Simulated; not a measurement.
## TiBr₂: what changed settings do

The reference input for the program (plane-wave DFT with PAW):

```yaml
crystal:
  lattice:
    - [3.6290016496, 0.0, 0.0]
    - [-1.8145008248, 3.142807619, 0.0]
    - [0.0, 0.0, 6.492]
  atoms:
    - { symbol: Ti, position: [0.0, 0.0, 0.0], spin: 1.0 }
    - { symbol: Br, position: [0.3333333333, 0.6666666667, 0.25] }
    - { symbol: Br, position: [0.6666666667, 0.3333333333, 0.75] }
basis:
  ecutwfc: 420
kpoints:
  mp_grid: { grid: [6, 6, 2] }
hamiltonian:
  xc: pbe
scf:
  occupations: { method: gaussian, width: 0.1 }
  lower_state_search: "off"
output:
  forces: true
  stress: true
  eigenvalues: true
  populations: true
magnetization:
  spin_polarized: true
```

Command:

```bash
dft run input.yaml --threads 1 --pin off --max-ram 1331MiB --backend cpu --events-out ev --progress --plain --runs-dir out
```

The run converges in 20 SCF iterations on 14 irreducible k-points: pressure 1.89 GPa, largest force 0.003 eV/Å, no gap, cell moment 1.78 μB.

The inputs are trials, many of them unsound on purpose. Their numbers show the effect of the settings and aren't properties of the material. Each trial's input is given as a difference from the reference's; energies are extrapolated to zero smearing where there is one, and pressure is positive in compression. Charged cells sit in a uniform background, and their pressures hang on that convention.

Trial 1:

```diff
 crystal:
   atoms:
-    - { symbol: Ti, position: [0.0, 0.0, 0.0], spin: 1.0 }
+    - { symbol: Ti, position: [0.0, 0.0, 0.0], spin: 1.47 }
 basis:
-  ecutwfc: 420
+  ecutwfc: 0
 scf:
+  mixing: { algorithm: msr1, preconditioner: local_kerker }
+  max_iter: 57
```

The program refuses the input:

```text
Error: invalid value for `basis.ecutwfc`: must be finite and > 0; got 0 eV
```

Next try, with these keys changed back:

```diff
 basis:
-  ecutwfc: 0
+  ecutwfc: 420
```

The run converges in 18 SCF iterations on 14 irreducible k-points: the reference's energy to 0.01 meV per atom, pressure 1.89 GPa, largest force 0.003 eV/Å, no gap, cell moment 1.78 μB.

Trial 2:

```diff
 crystal:
   atoms:
-    - { symbol: Ti, position: [0.0, 0.0, 0.0], spin: 1.0 }
+    - { symbol: Ti, position: [0.0, 0.0, 0.0], spin: 1.47 }
+total_charge: -1
 kpoints:
-  mp_grid: { grid: [6, 6, 2] }
+  mp_grid: { kspacing: 1.2 }
 scf:
-  occupations: { method: gaussian, width: 0.1 }
+  occupations: { method: gaussian, width: 0.0052 }
+  n_extra_bands: 12
+relax:
+  adjacent_minimum: "off"
+  f_tol: 0.05
+  max_steps: 10
```

The relaxation ends after 2 steps and 16 SCF iterations, 0.00 meV per atom in free energy under its start, at 24.68 Å³/atom: pressure -2.75 GPa (with the neutralising background of the charged cell), largest force 0.009 eV/Å, gap on the sampled k-points 0.95 eV (the reference is a metal, so it comes from the sampling or the changed settings), cell moment 0.00 μB. It warns that the count of filled bands differs between k-points; that the starting moments were lost; that the SCF threshold is loose for the stress.

Trial 3:

```diff
 crystal:
   atoms:
-    - { symbol: Ti, position: [0.0, 0.0, 0.0], spin: 1.0 }
+    - { symbol: Ti, position: [0.0, 0.0, 0.0], spin: 1.47 }
 scf:
-  occupations: { method: gaussian, width: 0.1 }
+  occupations: { method: cold, width: "0.01 Ry" }
```

The run converges in 16 SCF iterations on 14 irreducible k-points: energy 0.10 meV per atom above the reference, pressure 1.78 GPa, no gap, cell moment 1.75 μB. It warns that the state wasn't tested for a lower one.

Trial 4:

```diff
 crystal:
   atoms:
-    - { symbol: Ti, position: [0.0, 0.0, 0.0], spin: 1.0 }
+    - { symbol: Ti, position: [0.0, 0.0, 0.0], spin: 1.47 }
 basis:
-  ecutwfc: 420
+  ecutwfc: 170
+  ecutrho_ratio: 5
 kpoints:
-  mp_grid: { grid: [6, 6, 2] }
+  mp_grid: { grid: [3, 3, 2] }
 scf:
-  occupations: { method: gaussian, width: 0.1 }
+  occupations: { method: cold }
```

The run converges in 15 SCF iterations on 6 irreducible k-points: energy 5.93 eV per atom above the reference, pressure -0.84 GPa (unreliable at so low a cutoff), largest force 0.503 eV/Å (unreliable too), no gap, cell moment 2.00 μB. It warns that the cutoff lies under the recommended one, 420 eV for these potentials; that the state wasn't tested for a lower one.

Trial 5:

```diff
 crystal:
   atoms:
-    - { symbol: Ti, position: [0.0, 0.0, 0.0], spin: 1.0 }
+    - { symbol: Ti, position: [0.0, 0.0, 0.0], spin: 1.47 }
 basis:
+  precision: f64
 kpoints:
-  mp_grid: { grid: [6, 6, 2] }
+  mp_grid: { grid: [3, 3, 1] }
 hamiltonian:
-  xc: pbe
+  xc: blyp
 scf:
+  mixing: { algorithm: broyden, beta: 0.13, preconditioner: none }
+  initial_density: { chi_scale: 0, normalization: atom }
+  max_iter: 77
```

The run converges in 33 SCF iterations on 3 irreducible k-points: pressure 1.67 GPa, largest force 0.011 eV/Å, no gap, cell moment 0.00 μB. It warns that the count of filled bands differs between k-points; that the starting moments were lost; that the state wasn't tested for a lower one. Forces of BLYP on these PAW sets can be off by 10 %.

Trial 6:

```diff
 crystal:
   atoms:
-    - { symbol: Ti, position: [0.0, 0.0, 0.0], spin: 1.0 }
+    - { symbol: Ti, position: [0.0, 0.0, 0.0], spin: 1.47 }
-basis:
-  ecutwfc: 420
+basis: {}
 kpoints:
-  mp_grid: { grid: [6, 6, 2] }
+  mp_grid: { grid: [3, 3, 2] }
 scf:
-  occupations: { method: gaussian, width: 0.1 }
+  occupations: { method: methfessel_paxton }
```

The run converges in 20 SCF iterations on 6 irreducible k-points: energy 22.5 meV per atom below the reference, pressure -1.52 GPa, largest force 0.282 eV/Å, no gap, cell moment 0.00 μB. It warns that the count of filled bands differs between k-points; that the starting moments were lost; that the state wasn't tested for a lower one.

Trial 7:

```diff
 crystal:
   atoms:
-    - { symbol: Ti, position: [0.0, 0.0, 0.0], spin: 1.0 }
+    - { symbol: Ti, position: [0.0, 0.0, 0.0], spin: 1.47 }
 basis:
-  ecutwfc: 420
+  ecutwfc: "15 Ry"
 scf:
+  max_iter: 30
+  convergence: { dr2_threshold: "1e-10 eV" }
```

The run converges in 21 SCF iterations on 14 irreducible k-points: energy 2.13 eV per atom above the reference, pressure 3.98 GPa (unreliable at so low a cutoff), largest force 0.081 eV/Å (unreliable too), no gap, cell moment 1.87 μB. It warns that the cutoff lies under the recommended one, 420 eV for these potentials.

Trial 8:

```diff
 crystal:
   atoms:
-    - { symbol: Ti, position: [0.0, 0.0, 0.0], spin: 1.0 }
+    - { symbol: Ti, position: [0.0, 0.0, 0.0], spin: 1.47 }
 kpoints:
-  mp_grid: { grid: [6, 6, 2] }
+  mp_grid: { kspacing: 1.0 }
```

The run converges in 19 SCF iterations on 2 irreducible k-points: energy 58.8 meV per atom above the reference, pressure -0.29 GPa, largest force 0.338 eV/Å, no gap, cell moment 0.50 μB.

Trial 9:

```diff
 crystal:
   atoms:
-    - { symbol: Ti, position: [0.0, 0.0, 0.0], spin: 1.0 }
+    - { symbol: Ti, position: [0.0, 0.0, 0.0], spin: 1.47 }
 kpoints:
-  mp_grid: { grid: [6, 6, 2] }
+  mp_grid: { grid: [5, 1, 2] }
 scf:
-  occupations: { method: gaussian, width: 0.1 }
+  occupations: { method: tetrahedron }
+  n_extra_bands: 2
```

The run converges in 13 SCF iterations on 6 irreducible k-points: energy 794 meV per atom above the reference, pressure 9.39 GPa, largest force 0.657 eV/Å, no gap, cell moment 2.00 μB. It warns that the printed bands weren't solved further after the SCF; that the bands leave little room for a larger moment; that the state wasn't tested for a lower one; that the mesh lowers the symmetry; that forces and stress under tetrahedra may miss the energy's slope.

Trial 10:

```diff
 crystal:
   atoms:
-    - { symbol: Ti, position: [0.0, 0.0, 0.0], spin: 1.0 }
+    - { symbol: Ti, position: [0.0, 0.0, 0.0], spin: 1.47 }
 basis:
-  ecutwfc: 420
+  ecutwfc: "16 Ha"
 hamiltonian:
-  xc: pbe
+  xc: blyp
```

The run converges in 22 SCF iterations on 14 irreducible k-points: pressure 4.58 GPa, largest force 0.174 eV/Å, no gap, cell moment 1.55 μB.

Wall-clock times with 3 atoms in the input, where recorded: PBE relaxation, 3.5 s; PBE single point (8 runs), 1.8 to 9.2 s each; BLYP single point (2 runs), 6.8 to 10 s each. They ran on one thread (processor not recorded). Each time covers all that its run computed. The program was a development build.
